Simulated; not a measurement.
# VS: one candidate structure, part 2 of 3

Where does VS go from the start given, structure listed in a database for this formula (Pnma, No. 62)?

DFT PBE, scalar-relativistic, plane waves, PAW. Earlier steps stand in the parts before.

## (3) Relaxing cell and atoms

Input file input.yaml:

```yaml
crystal:
  lattice:
    - [5.849744, 0.0, 0.0]
    - [0.0, 3.208094, 0.0]
    - [0.0, 0.0, 5.792848]
  atoms:
    - { symbol: V, position: [0.989696, 0.25, 0.802256] }
    - { symbol: V, position: [0.489696, 0.25, 0.697744] }
    - { symbol: V, position: [0.510304, 0.75, 0.302256] }
    - { symbol: V, position: [0.010304, 0.75, 0.197744] }
    - { symbol: S, position: [0.719776, 0.75, 0.923163] }
    - { symbol: S, position: [0.280224, 0.25, 0.076837] }
    - { symbol: S, position: [0.780224, 0.25, 0.423163] }
    - { symbol: S, position: [0.219776, 0.75, 0.576837] }
basis:
  ecutwfc: 420
kpoints:
  mp_grid: { grid: [8, 12, 8] }
hamiltonian:
  xc: pbe
scf:
  occupations: { method: gaussian, width: 0.1 }
output:
  forces: true
  stress: true
  eigenvalues: true
relax:
  adjacent_minimum: "off"
  f_tol: 0.01
  max_steps: 80
  cell: { stress_tol: 0.05 }
```

Command:

```bash
dft run input.yaml --threads 1 --pin off --max-ram 2560MiB --backend cpu --events-out ev --progress --plain --runs-dir out
```

Output:

```text
Warning: RAYON_NUM_THREADS=1 ignored (pool sized by the plan → 1); use --threads N
Engine: dft, aarch64-unknown-linux-gnu
Pseudopotentials: kind: paw
Pseudopotential: V, paw, valence charge 13, recommended cutoff 420 eV (normal), V.paw
Pseudopotential: S, paw, valence charge 6, recommended cutoff 420 eV (normal), S.paw
Functional definition: PBE
  parameter kappa = 0.804
  parameter beta = 0.06672455060314922
  exchange = pbe_x(kappa = kappa, mu = beta*pi^2/3)
  correlation = pbe_c(beta = beta)
Crystal: 8 atoms, lattice volume = 108.712 Å³
Basis set: ecut = 420 eV, 2147 PW (Γ), exchange–correlation on 80×48×80 points (8 copies of the dense FFT grid, shifted against one another)
Bands: 46, of which v1, the nominal top of the filled ones, is band 38 counted from 1 (37 counted from 0)
Symmetry: 8 space group operations
Space group: Pnma (ITA 62), of the structure as read, at distance tolerance 4.8e-5 Å
k-points: 175 of 768
Non-local potential: V, projectors of the file, l = 0: 3, l = 1: 2, l = 2: 3, l = 3: 1
Non-local potential: S, projectors of the file, l = 0: 2, l = 1: 2, l = 2: 2
PAW form: soft (Blöchl's): semilocal exchange-correlation on the pseudo side does not see the compensation charge
PAW one-centre angular grid: V, 590 points (default); XC on 64 Gauss nodes
PAW one-centre angular grid: S, 110 points (default); XC on 64 Gauss nodes
Initial density: superposition of atomic densities (neutral atoms: chi_scale 0, normalization atom), corrected by the library's trained network
Initial wavefunctions: pseudopotential atomic-orbital guess
Functional: x = pbe(κ = 0.804, μ = 0.2195149727645171), c = pbe(β = 0.06672455060314922)
SCF iter   1: F=—  HF=-15265.191750 eV  |F-HF|=—  |Δ(HF+E_count)|=         —  Δρ=7.38e-3  dr2=2.10e-2  ethr=1.77e-3  ⟨swp⟩=5.5  Hψ=27539  notcnv=0
preconditioner: auto → Kerker (q_TF=auto, 2.570 Å⁻¹)  [metal: Δε(μ)=0.005 eV  Ē_g=6.811 eV  σ=0.100 eV  W_gap=0.03  n_scr=38 (ndim 8)  ℏωp=23.6 eV  f_vac=0.000  D(μ)=7.57/eV (n_scr^D=78)]
SCF iter   2: F=—  HF=-15265.186556 eV  |F-HF|=—  |Δ(HF+E_count)|=   5.19e-3  Δρ=3.71e-3  dr2=6.07e-3  ethr=2.77e-5  ⟨swp⟩=2.0  Hψ=11102  notcnv=0
SCF iter   3: F=—  HF=-15265.187546 eV  |F-HF|=—  |Δ(HF+E_count)|=   9.91e-4  Δρ=7.13e-4  dr2=4.49e-4  ethr=7.99e-6  ⟨swp⟩=2.8  Hψ=12221  notcnv=0
SCF iter   4: F=—  HF=-15265.187560 eV  |F-HF|=—  |Δ(HF+E_count)|=   1.38e-5  Δρ=2.22e-4  dr2=5.51e-5  ethr=5.90e-7  ⟨swp⟩=2.0  Hψ=10855  notcnv=0
SCF iter   5: F=—  HF=-15265.187770 eV  |F-HF|=—  |Δ(HF+E_count)|=   2.10e-4  Δρ=8.11e-5  dr2=9.08e-6  ethr=7.24e-8  ⟨swp⟩=2.8  Hψ=14024  notcnv=0
SCF iter   6: F=—  HF=-15265.187770 eV  |F-HF|=—  |Δ(HF+E_count)|=   2.50e-7  Δρ=2.18e-5  dr2=4.57e-7  ethr=1.19e-8  ⟨swp⟩=2.0  Hψ=10893  notcnv=0
SCF iter   7: F=-15265.187770 eV  HF=-15265.187770 eV  |F-HF|=6.44e-9  |Δ(HF+E_count)|=   2.15e-8  Δρ=7.15e-6  dr2=4.29e-8  ethr=1.32e-10  ⟨swp⟩=8.1  Hψ=30648  notcnv=0
SCF 1 converged in 7 iterations: F = -15265.187770 eV  dr2 = 4.29e-8
relax step   1: F+E_penalty+E_count = -15265.18777024 eV  Δ(F+E_penalty+E_count) = +0.000e0 eV  max|allowed force component| = 4.652e-2 eV/Å  Δτ_max = 0.0000 Å  P = -0.371 GPa  Ω = 108.712 Å³  (7 SCF iters, dr2 threshold 1.00e-7 eV, accepted)
Crystal: 8 atoms, lattice volume = 108.434 Å³
Initial density: handed on by an earlier stage of this run
Initial wavefunctions: those handed on with the density
iter 1 solved again at ethr=2.16e-6 eV; its pass at ethr=3.10e-3 eV (dr2=1.64e-3 eV) is discarded
SCF iter   1: F=—  HF=-15265.189387 eV  |F-HF|=—  |Δ(HF+E_count)|=         —  Δρ=9.72e-4  dr2=1.50e-3  ethr=2.16e-6  ⟨swp⟩=2.0  Hψ=31336  notcnv=0
preconditioner: auto → Kerker (q_TF=auto, 2.571 Å⁻¹)  [metal: Δε(μ)=0.004 eV  Ē_g=6.823 eV  σ=0.100 eV  W_gap=0.02  n_scr=38 (ndim 8)  ℏωp=23.7 eV  f_vac=0.000  D(μ)=7.61/eV (n_scr^D=78)]
SCF iter   2: F=—  HF=-15265.189164 eV  |F-HF|=—  |Δ(HF+E_count)|=   2.23e-4  Δρ=5.67e-4  dr2=5.85e-4  ethr=1.97e-6  ⟨swp⟩=1.0  Hψ=8050  notcnv=0
SCF iter   3: F=—  HF=-15265.189007 eV  |F-HF|=—  |Δ(HF+E_count)|=   1.57e-4  Δρ=1.06e-4  dr2=1.55e-5  ethr=7.70e-7  ⟨swp⟩=2.0  Hψ=11234  notcnv=0
SCF iter   4: F=—  HF=-15265.189190 eV  |F-HF|=—  |Δ(HF+E_count)|=   1.83e-4  Δρ=5.15e-5  dr2=2.80e-6  ethr=2.04e-8  ⟨swp⟩=2.2  Hψ=11999  notcnv=0
iter 5 did not close the SCF: its close was put off for the readings that it lacked (scf_convergence_deferred on its scf_iter line)
SCF iter   5: F=-15265.189190 eV  HF=-15265.189190 eV  |F-HF|=5.14e-8  |Δ(HF+E_count)|=   3.05e-7  Δρ=1.11e-5  dr2=1.77e-7  ethr=3.69e-9  ⟨swp⟩=2.2  Hψ=11928  notcnv=0
SCF iter   6: F=-15265.189190 eV  HF=-15265.189190 eV  |F-HF|=2.94e-9  |Δ(HF+E_count)|=   1.70e-8  Δρ=3.82e-6  dr2=1.41e-8  ethr=2.33e-10  ⟨swp⟩=2.2  Hψ=26925  notcnv=0
SCF 2 converged in 6 iterations: F = -15265.189190 eV  dr2 = 1.41e-8
relax step   2: F+E_penalty+E_count = -15265.18919015 eV  Δ(F+E_penalty+E_count) = -1.420e-3 eV  max|allowed force component| = 2.612e-2 eV/Å  Δτ_max = 0.0056 Å  P = +0.019 GPa  Ω = 108.434 Å³  energy of the carried Pulay correction = +8.477e-5 eV  (6 SCF iters, dr2 threshold 5.41e-7 eV, accepted)
Crystal: 8 atoms, lattice volume = 108.378 Å³
Basis set: ecut = 420 eV, 2139 PW (Γ), exchange–correlation on 80×48×80 points (8 copies of the dense FFT grid, shifted against one another)
iter 1 solved again at ethr=1.28e-6 eV; its pass at ethr=3.10e-3 eV (dr2=9.73e-4 eV) is discarded
SCF iter   1: F=—  HF=-15265.189670 eV  |F-HF|=—  |Δ(HF+E_count)|=         —  Δρ=8.26e-4  dr2=9.05e-4  ethr=1.28e-6  ⟨swp⟩=2.1  Hψ=32392  notcnv=0
preconditioner: auto → Kerker (q_TF=auto, 2.572 Å⁻¹)  [metal: Δε(μ)=0.004 eV  Ē_g=6.824 eV  σ=0.100 eV  W_gap=0.02  n_scr=38 (ndim 8)  ℏωp=23.7 eV  f_vac=0.000  D(μ)=7.57/eV (n_scr^D=78)]
SCF iter   2: F=—  HF=-15265.189533 eV  |F-HF|=—  |Δ(HF+E_count)|=   1.37e-4  Δρ=4.63e-4  dr2=3.28e-4  ethr=1.19e-6  ⟨swp⟩=1.0  Hψ=8050  notcnv=0
SCF iter   3: F=—  HF=-15265.189449 eV  |F-HF|=—  |Δ(HF+E_count)|=   8.46e-5  Δρ=8.25e-5  dr2=1.16e-5  ethr=4.31e-7  ⟨swp⟩=2.0  Hψ=11206  notcnv=0
SCF iter   4: F=—  HF=-15265.189591 eV  |F-HF|=—  |Δ(HF+E_count)|=   1.42e-4  Δρ=3.87e-5  dr2=1.67e-6  ethr=1.53e-8  ⟨swp⟩=2.0  Hψ=11437  notcnv=0
SCF iter   5: F=—  HF=-15265.189591 eV  |F-HF|=—  |Δ(HF+E_count)|=   2.04e-7  Δρ=1.12e-5  dr2=1.40e-7  ethr=2.20e-9  ⟨swp⟩=2.1  Hψ=11809  notcnv=0
SCF iter   6: F=-15265.189591 eV  HF=-15265.189591 eV  |F-HF|=1.94e-9  |Δ(HF+E_count)|=  5.53e-10  Δρ=3.10e-6  dr2=1.03e-8  ethr=5.61e-11  ⟨swp⟩=4.4  Hψ=26435  notcnv=0
SCF 3 converged in 6 iterations: F = -15265.189591 eV  dr2 = 1.03e-8
relax step   3: F+E_penalty+E_count = -15265.18959061 eV  Δ(F+E_penalty+E_count) = -4.005e-4 eV  max|allowed force component| = 1.240e-2 eV/Å  Δτ_max = 0.0052 Å  P = +0.123 GPa  Ω = 108.378 Å³  energy of the carried Pulay correction = +1.018e-4 eV  (6 SCF iters, dr2 threshold 4.26e-8 eV, accepted)
iter 1 solved again at ethr=5.04e-7 eV; its pass at ethr=3.10e-3 eV (dr2=3.83e-4 eV) is discarded
SCF iter   1: F=—  HF=-15265.189496 eV  |F-HF|=—  |Δ(HF+E_count)|=         —  Δρ=6.08e-4  dr2=3.89e-4  ethr=5.04e-7  ⟨swp⟩=2.3  Hψ=33152  notcnv=0
preconditioner: auto → Kerker (q_TF=auto, 2.571 Å⁻¹)  [metal: Δε(μ)=0.005 eV  Ē_g=6.822 eV  σ=0.100 eV  W_gap=0.03  n_scr=38 (ndim 8)  ℏωp=23.7 eV  f_vac=0.000  D(μ)=7.54/eV (n_scr^D=78)]
SCF iter   2: F=—  HF=-15265.189431 eV  |F-HF|=—  |Δ(HF+E_count)|=   6.45e-5  Δρ=3.44e-4  dr2=1.36e-4  ethr=5.04e-7  ⟨swp⟩=1.0  Hψ=8050  notcnv=0
SCF iter   3: F=—  HF=-15265.189390 eV  |F-HF|=—  |Δ(HF+E_count)|=   4.11e-5  Δρ=5.45e-5  dr2=4.26e-6  ethr=1.79e-7  ⟨swp⟩=2.0  Hψ=11160  notcnv=0
SCF iter   4: F=—  HF=-15265.189539 eV  |F-HF|=—  |Δ(HF+E_count)|=   1.49e-4  Δρ=2.16e-5  dr2=4.02e-7  ethr=5.60e-9  ⟨swp⟩=2.0  Hψ=11266  notcnv=0
SCF iter   5: F=—  HF=-15265.189539 eV  |F-HF|=—  |Δ(HF+E_count)|=   2.90e-8  Δρ=8.12e-6  dr2=5.68e-8  ethr=5.29e-10  ⟨swp⟩=2.0  Hψ=13689  notcnv=0
SCF iter   6: F=-15265.189539 eV  HF=-15265.189539 eV  |F-HF|=2.40e-10  |Δ(HF+E_count)|=   4.06e-9  Δρ=1.62e-6  dr2=2.59e-9  ethr=6.56e-11  ⟨swp⟩=4.3  Hψ=25364  notcnv=0
SCF 4 converged in 6 iterations: F = -15265.189539 eV  dr2 = 2.59e-9
relax step   4: F+E_penalty+E_count = -15265.18953865 eV  Δ(F+E_penalty+E_count) = +5.195e-5 eV  max|allowed force component| = 2.724e-2 eV/Å  Δτ_max = 0.0048 Å  P = +0.084 GPa  Ω = 108.434 Å³  energy of the carried Pulay correction = +8.483e-5 eV  (6 SCF iters, dr2 threshold 4.98e-8 eV, rejected (line search))
Crystal: 8 atoms, lattice volume = 108.478 Å³
iter 1 solved again at ethr=1.01e-7 eV; its pass at ethr=3.10e-3 eV (dr2=7.71e-5 eV) is discarded
SCF iter   1: F=—  HF=-15265.189615 eV  |F-HF|=—  |Δ(HF+E_count)|=         —  Δρ=3.22e-4  dr2=8.24e-5  ethr=1.01e-7  ⟨swp⟩=3.1  Hψ=37460  notcnv=0
preconditioner: auto → Kerker (q_TF=auto, 2.571 Å⁻¹)  [metal: Δε(μ)=0.002 eV  Ē_g=6.821 eV  σ=0.100 eV  W_gap=0.01  n_scr=38 (ndim 8)  ℏωp=23.6 eV  f_vac=0.000  D(μ)=7.56/eV (n_scr^D=78)]
SCF iter   2: F=—  HF=-15265.189752 eV  |F-HF|=—  |Δ(HF+E_count)|=   1.37e-4  Δρ=1.86e-4  dr2=3.01e-5  ethr=1.01e-7  ⟨swp⟩=1.0  Hψ=8050  notcnv=0
SCF iter   3: F=—  HF=-15265.189735 eV  |F-HF|=—  |Δ(HF+E_count)|=   1.64e-5  Δρ=2.45e-5  dr2=5.56e-7  ethr=3.96e-8  ⟨swp⟩=2.2  Hψ=11565  notcnv=0
SCF iter   4: F=—  HF=-15265.189735 eV  |F-HF|=—  |Δ(HF+E_count)|=   2.24e-7  Δρ=9.43e-6  dr2=5.98e-8  ethr=7.32e-10  ⟨swp⟩=2.3  Hψ=12304  notcnv=0
SCF iter   5: F=—  HF=-15265.189735 eV  |F-HF|=—  |Δ(HF+E_count)|=   5.49e-9  Δρ=3.08e-6  dr2=8.44e-9  ethr=7.86e-11  ⟨swp⟩=2.7  Hψ=14682  notcnv=0
SCF iter   6: F=—  HF=-15265.189735 eV  |F-HF|=—  |Δ(HF+E_count)|=  2.80e-10  Δρ=7.11e-7  dr2=3.97e-10  ethr=1.11e-11  ⟨swp⟩=2.6  Hψ=13953  notcnv=0
SCF iter   7: F=-15265.189735 eV  HF=-15265.189735 eV  |F-HF|=7.28e-12  |Δ(HF+E_count)|=  2.07e-10  Δρ=2.09e-7  dr2=3.87e-11  ethr=1.00e-12  ⟨swp⟩=4.1  Hψ=26295  notcnv=0
SCF 5 converged in 7 iterations: F = -15265.189735 eV  dr2 = 3.87e-11
relax step   5: F+E_penalty+E_count = -15265.18973513 eV  Δ(F+E_penalty+E_count) = -1.445e-4 eV  max|allowed force component| = 4.177e-3 eV/Å  Δτ_max = 0.0024 Å  P = +0.005 GPa  Ω = 108.478 Å³  energy of the carried Pulay correction = +7.125e-5 eV  (7 SCF iters, accepted)
Initial wavefunctions: pseudopotential atomic-orbital guess (no wavefunctions were taken with the density)
iter 1 solved again at ethr=1.08e-7 eV; its pass at ethr=3.10e-3 eV (dr2=8.19e-5 eV) is discarded
SCF iter   1: F=—  HF=-15265.189520 eV  |F-HF|=—  |Δ(HF+E_count)|=         —  Δρ=6.10e-6  dr2=4.70e-9  ethr=1.08e-7  ⟨swp⟩=3.3  Hψ=48446  notcnv=0
eigensolver tolerance schedule: the retry pair's looser diagonalisation over-reported the residual by 17429.21 of it (diagonalisation noise at 1.54 of the residual, at the tolerance the schedule requests for it); recorded, not acted on — ethr = c·dr2/N_el stays at c = 1.0e-1
preconditioner: auto → Kerker (q_TF=auto, 2.571 Å⁻¹)  [metal: Δε(μ)=0.001 eV  Ē_g=6.820 eV  σ=0.100 eV  W_gap=0.01  n_scr=38 (ndim 8)  ℏωp=23.6 eV  f_vac=0.000  D(μ)=7.56/eV (n_scr^D=78)]
SCF iter   2: F=—  HF=-15265.189659 eV  |F-HF|=—  |Δ(HF+E_count)|=   1.39e-4  Δρ=3.13e-6  dr2=1.41e-9  ethr=6.18e-12  ⟨swp⟩=3.0  Hψ=18838  notcnv=0
SCF iter   3: F=—  HF=-15265.189659 eV  |F-HF|=—  |Δ(HF+E_count)|=   1.92e-8  Δρ=1.26e-6  dr2=3.50e-10  ethr=1.86e-12  ⟨swp⟩=2.0  Hψ=14700  notcnv=0
iter 4 did not close the SCF: its close was put off for the readings that it lacked (scf_convergence_deferred on its scf_iter line)
SCF iter   4: F=-15265.189659 eV  HF=-15265.189659 eV  |F-HF|=3.09e-11  |Δ(HF+E_count)|=   2.98e-9  Δρ=2.09e-7  dr2=4.16e-11  ethr=1.00e-12  ⟨swp⟩=2.0  Hψ=10444  notcnv=0
iter 5 did not close the SCF: its close was put off for the readings that it lacked (scf_convergence_deferred on its scf_iter line)
SCF iter   5: F=-15265.189659 eV  HF=-15265.189659 eV  |F-HF|=3.64e-12  |Δ(HF+E_count)|=  5.46e-12  Δρ=5.95e-8  dr2=2.08e-12  ethr=1.00e-12  ⟨swp⟩=1.0  Hψ=8050  notcnv=0
iter 6 did not close the SCF: its close was put off for the readings that it lacked (scf_convergence_deferred on its scf_iter line)
SCF iter   6: F=-15265.189659 eV  HF=-15265.189659 eV  |F-HF|=0.00e0  |Δ(HF+E_count)|=    0.00e0  Δρ=2.02e-8  dr2=3.73e-13  ethr=1.00e-12  ⟨swp⟩=1.0  Hψ=8050  notcnv=0
iter 7 did not close the SCF: its close was put off for the readings that it lacked (scf_convergence_deferred on its scf_iter line)
SCF iter   7: F=-15265.189659 eV  HF=-15265.189659 eV  |F-HF|=3.64e-12  |Δ(HF+E_count)|=    0.00e0  Δρ=7.53e-9  dr2=5.31e-14  ethr=1.00e-12  ⟨swp⟩=1.0  Hψ=8050  notcnv=0
SCF iter   8: F=-15265.189659 eV  HF=-15265.189659 eV  |F-HF|=3.64e-12  |Δ(HF+E_count)|=    0.00e0  Δρ=2.06e-9  dr2=4.22e-15  ethr=1.00e-12  ⟨swp⟩=1.8  Hψ=17133  notcnv=0
SCF 6 converged in 8 iterations: F = -15265.189659 eV  dr2 = 4.22e-15
relax step   6: F+E_penalty+E_count = -15265.18965930 eV  Δ(F+E_penalty+E_count) = +7.582e-5 eV  max|allowed force component| = 4.175e-3 eV/Å  Δτ_max = 0.0000 Å  P = +0.005 GPa  Ω = 108.478 Å³  stress off target by 2.06e-2 GPa  SCF on the basis re-selected at this cell (its energy is not comparable with the rows above)  (8 SCF iters)
basis re-selected at this cell: Δ(F+E_penalty+E_count) = +7.582e-5 eV, ΔP = +0.000 GPa vs the last step (what re-selecting the basis moved, of the pressure what is left beyond the Pulay correction that the steps carried, after the strain that the cell walked since its last selection, with what the two solves' SCF thresholds leave and, on support functions, any second-order correction that the steps lacked; it is no measure of the basis error at this ecutwfc). This SCF's stress stands 2.06e-2 GPa from its target on what of the cell is left free (relax.cell.stress_tol is 5.00e-2 GPa) and its largest allowed force component is 4.18e-3 eV/Å (relax.f_tol is 1.00e-2 eV/Å): within both
SCF converged after 8 iterations
Free energy (F): -15265.189659 eV
Harris-Foulkes:  -15265.189659 eV  (|F-HF|=3.64e-12)
Internal energy: -15265.151863 eV  (E = F + TS)
E sigma→0 (E₀):  -15265.170761 eV
Entropy (-TS):   -0.037796 eV (-4.724 meV/atom)
Fermi energy:    14.958850 eV
--- Per-component energies (eV) ---
  E_band       = -563.478951
  E_kinetic    = 1792.413082
  E_local      = -4742.594435  (includes V_loc(G=0)·N_el)
  E_nonlocal   = -66.647418
  E_hartree    = 2146.187672
  E_xc         = -917.127675
  E_vxc        = -1021.135980  (∫ρ·V_xc dr)
  E_paw        = -6856.697153  (= ΣΔE_a)
  E_vpaw       = -817.890625  (= ΣTr[D̂ρ^β])
  E_aug_tail   = 0.001078  (compensation charges beyond the density's cutoff)
  E_ewald      = -6620.687013
  E_smearing   = -0.037796  (= −TS)
  E_closure    = 0.000000  (closes the sum)
  Σ components = -15265.189659   (vs F -15265.189659, Δ=0.00e0)
--- Forces (eV/Å), atoms counted from 1 ---
  atom   1  V     -0.00238936    -0.00000000     0.00417531
  atom   2  V     -0.00238936     0.00000000    -0.00417531
  atom   3  V      0.00238936    -0.00000000     0.00417531
  atom   4  V      0.00238936     0.00000000    -0.00417531
  atom   5  S      0.00259561     0.00000000     0.00184072
  atom   6  S     -0.00259561    -0.00000000    -0.00184072
  atom   7  S     -0.00259561     0.00000000     0.00184072
  atom   8  S      0.00259561    -0.00000000    -0.00184072
  max |Σ_I F_I| component: 3.47e-18 eV/Å
--- Stress (GPa, compression-positive) ---
       -0.013859       0.000000       0.000000
        0.000000       0.020629      -0.000000
        0.000000      -0.000000       0.007274
  P = ⅓ Tr σ = 0.0047 GPa (0.047 kbar)
--- Band table (eV; the first three rows and the last of 175) ---
  k-point 0: bands = ["-49.6389", "-49.6208", "-49.5980", "-49.5805", "-23.7112", "-23.6621", "-23.5732", "-23.5727", "-23.5225", "-23.4997", "-23.4783", "-23.4593", "-23.4081", "-23.3885", "-23.3423", "-23.3273", "-1.4147", "0.4735", "0.4896", "0.6685", "6.7346", "6.8506", "8.5045", "9.1479", "9.1892", "10.3160", "10.6013", "10.6826", "11.6362", "11.9712", "12.2149", "12.4984", "12.6089", "12.9203", "13.8426", "13.8702", "14.1487", "14.4617", "14.6652", "15.2039", "15.5528", "15.6890", "15.7219", "15.9557", "16.0306", "16.1697"]
  k-point 1: bands = ["-49.6384", "-49.6218", "-49.5970", "-49.5810", "-23.7095", "-23.6639", "-23.5732", "-23.5717", "-23.5189", "-23.4989", "-23.4791", "-23.4609", "-23.4074", "-23.3893", "-23.3434", "-23.3292", "-1.3635", "0.3345", "0.4869", "0.7202", "6.6645", "7.1513", "8.5639", "8.7912", "9.4538", "10.3427", "10.6081", "10.6099", "11.6443", "11.9018", "11.9418", "12.5364", "12.5610", "12.7558", "13.8658", "13.8908", "14.2972", "14.5993", "14.7057", "15.1495", "15.2009", "15.6465", "15.8799", "16.0887", "16.1093", "16.2070"]
  k-point 2: bands = ["-49.6368", "-49.6244", "-49.5944", "-49.5825", "-23.7043", "-23.6691", "-23.5722", "-23.5696", "-23.5097", "-23.4965", "-23.4813", "-23.4659", "-23.4054", "-23.3915", "-23.3458", "-23.3344", "-1.2134", "0.0352", "0.5252", "0.7405", "6.7551", "7.7166", "8.3401", "8.7374", "9.6026", "10.4151", "10.4747", "10.6215", "11.2940", "11.6445", "11.6728", "12.4293", "12.5673", "12.6050", "13.9360", "13.9428", "14.5364", "14.7058", "14.7989", "14.9335", "15.0302", "15.5499", "15.8945", "16.2188", "16.2553", "16.4062"]
  k-point 174: bands = ["-49.6025", "-49.6025", "-49.6025", "-49.6025", "-23.6081", "-23.6081", "-23.6081", "-23.6081", "-23.5706", "-23.5706", "-23.5706", "-23.5706", "-23.3802", "-23.3802", "-23.3802", "-23.3802", "0.7764", "0.7764", "0.7764", "0.7764", "7.2737", "7.2737", "7.2737", "7.2737", "9.8639", "9.8639", "9.8639", "9.8639", "10.4191", "10.4191", "10.4191", "10.4191", "13.3136", "13.3136", "13.3136", "13.3136", "15.3994", "15.3994", "15.3994", "15.3994", "16.1047", "16.1047", "16.1047", "16.1047", "16.9303", "16.9303"]
--- Relaxed structure (5 steps of the walk, 4 accepted, 1 SCFs on fresh bases) ---
  F+E_penalty+E_count = -15265.18965930 eV   max|allowed force component| = 4.175e-3 eV/Å   (the final SCF, on the basis selected at the relaxed cell)
  cell:  # Å, volume = 108.4780 Å³
    - [5.837166078101845, 0.0, 0.0]
    - [0.0, 3.206869912714082, 0.0]
    - [0.0, 0.0, 5.79506564603898]
  atoms:
    - { symbol: V, position: [0.9885903984754494, 0.24999999999999997, 0.8042098486335817] }
    - { symbol: V, position: [0.48859039847544933, 0.24999999999999997, 0.6957901513664181] }
    - { symbol: V, position: [0.5114096015245507, 0.7500000000000001, 0.3042098486335818] }
    - { symbol: V, position: [0.011409601524550651, 0.7500000000000001, 0.19579015136641817] }
    - { symbol: S, position: [0.7180387020074416, 0.7500000000000001, 0.9236243177171768] }
    - { symbol: S, position: [0.2819612979925586, 0.24999999999999997, 0.0763756822828231] }
    - { symbol: S, position: [0.7819612979925586, 0.24999999999999997, 0.4236243177171769] }
    - { symbol: S, position: [0.2180387020074414, 0.7500000000000001, 0.5763756822828231] }
```

Wall time 5.9 min (1 thread of Arm Neoverse V1, shared host); peak memory 0.82 GiB.

Step by step:

| step | energy from step 1 (eV/cell) | largest force component (eV/Å) | pressure (GPa) | volume (Å³) |
| --- | --- | --- | --- | --- |
| 1 | 0.0000 | 0.0465 | -0.37 | 108.71 |
| 2 | -0.0014 | 0.0261 | 0.02 | 108.43 |
| 3 | -0.0018 | 0.0124 | 0.12 | 108.38 |
| 4 | -0.0018 | 0.0272 | 0.08 | 108.43 |
| 5 | -0.0020 | 0.0042 | 0.00 | 108.48 |
| 6 | -0.0019 | 0.0042 | 0.00 | 108.48 |

Step 1 is the start. Step 6 repeats the geometry before it on a plane-wave basis chosen anew for that cell, so its energy need not be comparable with the rows above. Step 4 was tried and not accepted.

|  | before | after | change |
| --- | --- | --- | --- |
| a (Å) | 5.850 | 5.837 | -0.2 % |
| b (Å) | 3.208 | 3.207 | 0.0 % |
| c (Å) | 5.793 | 5.795 | 0.0 % |
| volume (Å³/atom) | 13.59 | 13.56 | -0.2 % |
| shortest distance (Å) | 2.328 | 2.328 | 0.0 % |
| space group (0.01 Å) | Pnma | Pnma | same |

Forces and stress were held to the start's 8 operations: a distortion of lower symmetry was not tested.

(Continued in part 3 of 3.)
